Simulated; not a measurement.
Density of states of RbNbO3 (P4mm, a = 3.847 Å, b = 3.847 Å, c = 5.744 Å, α = 90.00°, β = 90.00°, γ = 90.00°), in states per eV and primitive cell, averaged over bins of 0.4 eV. Method: DFT PBE, scalar-relativistic, plane waves, PAW.

Settings: cutoff 420 eV, Γ-centred mesh 8×8×6 on the computed 5-atom cell, Gaussian smearing of 0.02 eV; no spin polarisation.

The cell is relaxed at this level. The states (both spins) are summed by tetrahedra on a 12×12×9 mesh at the self-consistent density. Energies are bin centres; the table starts no lower than −8 eV and ends at 6 eV, or lower where the solved bands end.

The gap is 1.64 eV at this level, with the zero inside it.

```tsv
E − E_F (eV)	total	O 2p	Nb 4d	Rb 5s	Nb 5s
-5.75	3.65	2.33	1.14	0.00	0.10
-5.35	3.84	2.50	1.08	0.02	0.10
-4.95	3.06	1.97	0.95	0.03	0.01
-4.55	5.26	3.60	1.33	0.08	0.03
-4.15	4.96	3.61	1.01	0.02	0.03
-3.75	2.84	2.20	0.51	0.01	0.01
-3.35	3.21	2.76	0.26	0.02	0.02
-2.95	5.87	5.40	0.17	0.03	0.02
-2.55	7.23	6.87	0.11	0.04	0.00
-2.15	1.92	1.80	0.06	0.01	0.00
-1.75	1.78	1.71	0.03	0.00	0.00
-1.35	0.82	0.80	0.01	0.00	0.00
-0.95	0.56	0.56	0.00	0.00	0.00
-0.55	0.00	0.00	0.00	0.00	0.00
-0.15	0.00	0.00	0.00	0.00	0.00
0.25	0.00	0.00	0.00	0.00	0.00
0.65	0.00	0.00	0.00	0.00	0.00
1.05	0.23	0.02	0.21	0.00	0.00
1.45	0.34	0.05	0.29	0.00	0.00
1.85	0.46	0.09	0.36	0.00	0.00
2.25	0.99	0.22	0.69	0.00	0.01
2.65	3.84	0.84	2.56	0.05	0.01
3.05	5.41	1.37	3.43	0.13	0.02
3.45	3.35	0.89	2.02	0.11	0.04
3.85	2.63	0.61	1.33	0.16	0.13
4.25	1.37	0.26	0.53	0.12	0.13
4.65	1.02	0.18	0.34	0.09	0.14
5.05	1.30	0.23	0.34	0.17	0.18
5.45	1.83	0.31	0.42	0.32	0.26
```

The columns after the total are the main Löwdin projections on the occupied valence shells of the potentials; 4 others are left out. The rest of the total lies in those, in shells that are empty in the free atom, which aren't projected, and between the atoms.

Cost: 1 run of about 1.4 core-minutes, on Arm Neoverse V2 (shared hosts).